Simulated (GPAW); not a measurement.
The system is HfCo.

```
CELL_PARAMETERS angstrom
3.16400 0.00000 0.00000
0.00000 3.16400 0.00000
0.00000 0.00000 3.16400
ATOMIC_POSITIONS crystal
Hf 0.50000 0.50000 0.50000
Co 0.00000 0.00000 0.00000
```

Base run:

* Program: GPAW 26.7.0
* Functional: PBE
* Potentials or basis: GPAW PAW data sets (gpaw-data 1.2.1)
* Cutoff: 600 eV
* Basis: pw
* k mesh: 8 × 8 × 8
* Occupations: gaussian, width 0.1 eV
* Spin: collinear spin, ferromagnetic start
* Starting moments: [0.0, 2.0] μB

Its results: band gap on the k mesh none (metal or under the smearing width); pressure 0.9 GPa; net moment 0.93 μB per cell; site moments Hf -0.07; Co +1.05 μB.

Question: The run is repeated on the same cell with these changes: functional from PBE to PBEsol; potentials or basis from GPAW PAW data sets (gpaw-data 1.2.1) to PAW data sets generated in the run's folder for this functional. What comes out?

Answer: Band gap on the k mesh none (metal or under the smearing width); pressure -5.9 GPa; net moment 0.89 μB per cell; site moments Hf -0.06; Co +0.98 μB.

Wall time of the runs with 2 atoms in the input: PBE single point, 37 s; PBEsol single point, 40 s. They ran on one thread of Arm Neoverse V2. The times give a sense of scale, and aren't a controlled comparison. The hosts were shared with other jobs, which can slow a run.
